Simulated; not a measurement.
Runs of the program on ScAl. It takes space group Pm-3m (No. 221, cubic). The conventional cell has a = 3.370 Å, b = 3.370 Å, c = 3.370 Å, α = 90.00°, β = 90.00°, γ = 90.00°. Sc (site symmetry m-3m) is surrounded by 8 Al at 2.92 Å. Al (site symmetry m-3m) is surrounded by 8 Sc at 2.92 Å. The cell comes from a database or a generator and needn't be the stable form of this composition.

```tsv
level	gap on the mesh (eV)	pressure (GPa)	relaxed volume (Å³/atom)
PBE	none	0.0	19.29
PBEsol	none	0.0	18.71
revPBE	none	0.0	(b)
BLYP	none	0.0	19.87
LDA	none	0.0	(a)
```

Alike in all rows: task relaxation of cell and atoms; potentials or basis built-in PAW; no spin polarisation; cell relaxed; k mesh 8 × 8 × 8; cutoff (eV) 420; smearing fermi-dirac 0.05 eV.

**Question.** Fill in the values left out.

**Answer.** (a) 18.10; (b) 19.69.

Caveats: the plane-wave basis is chosen anew once the cell has moved, so the energies of steps on either side of that aren't comparable; the PAW data sets come from PBE, with cores solved anew for the run's functional, which leaves a small shift of forces and pressure (some runs).

A gap of «none» marks a metal or a gap under the smearing width.

Wall times with 2 atoms in the input: PBE cell relaxation, 2.8 s; LDA cell relaxation, 3.4 s; revPBE cell relaxation, 3.9 s; BLYP cell relaxation, 4 s; PBEsol cell relaxation, 4.3 s. They ran on 2 threads of Arm Neoverse V1. The times give a sense of scale, and aren't a controlled comparison. The hosts were shared, and the program was a development build.
